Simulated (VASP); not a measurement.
# CuI in VASP: convergence with ENCUT

Input of the first run (ENCUT 200 eV); the others differ in this setting and in those tied to it:

The input INCAR:

```
  PREC = Accurate
  ENCUT = 200
  EDIFF = 1E-6
  ISMEAR = 0
  SIGMA = 0.02
  LREAL = F
  LASPH = T
  NELM = 80
  ALGO = Normal
  ISIF = 2
  LWAVE = F
  LCHARG = F
  GGA = CA
```

KPOINTS

```
regular mesh
0
Gamma
  6 6 6
```

POSCAR

```
CuI
1.0
    0.0000000000      2.8620890000      2.8620890000
    2.8620890000      0.0000000000      2.8620890000
    2.8620890000      2.8620890000      0.0000000000
I Cu
1 1
Direct
    0.4986820000      0.5008320000      0.4966130000
    0.0012520000      0.0031020000      0.0011260000
```

Potentials or basis: VASP PAW LDA potentials, release 64 (I, Cu).

Launch:

```bash
$ cat potpaw_LDA.64/I/POTCAR potpaw_LDA.64/Cu/POTCAR > POTCAR
$ mpirun -np 1 vasp_std > vasp.out
```

The cell isn't the ideal one: atoms moved at random, drawn with an rms of 0.02 Å.

The cell comes from a database or a generator and needn't be the stable form of this composition.

Hardware: 1 thread of Intel(R) Xeon(R) Platinum 8259CL CPU @ 2.50GHz (Skylake/Cascade Lake), with other jobs on the host.

```csv
ENCUT,"energy less the tightest run, at zero smearing (meV/atom)",largest force (eV/Å),SCF cycles,CPU time (s),peak memory (GiB)
200 eV,879.45,0.012,14,18,0.13
250 eV,34.43,0.009,13,22,0.14
300 eV,-0.74,0.013,14,24,0.15
350 eV,-1.93,0.012,14,50,0.17
400 eV,-0.46,0.012,14,57,0.17
450 eV,0.21,0.012,14,61,0.18
500 eV,0.07,0.012,14,74,0.2
600 eV,-0.04,0.012,14,64,0.22
800 eV,0.00,0.012,14,130,0.31
```

Against the tightest run, the energy stays within 1 meV/atom from 400 eV on; the largest force stays within 0.005 eV/Å from 200 eV on. The tightest run that finished is the yardstick and may itself not be fully converged.

Caveat, for the tightest run too: the run has no spin polarisation. The run has no spin-orbit coupling, so splittings on I are missing.
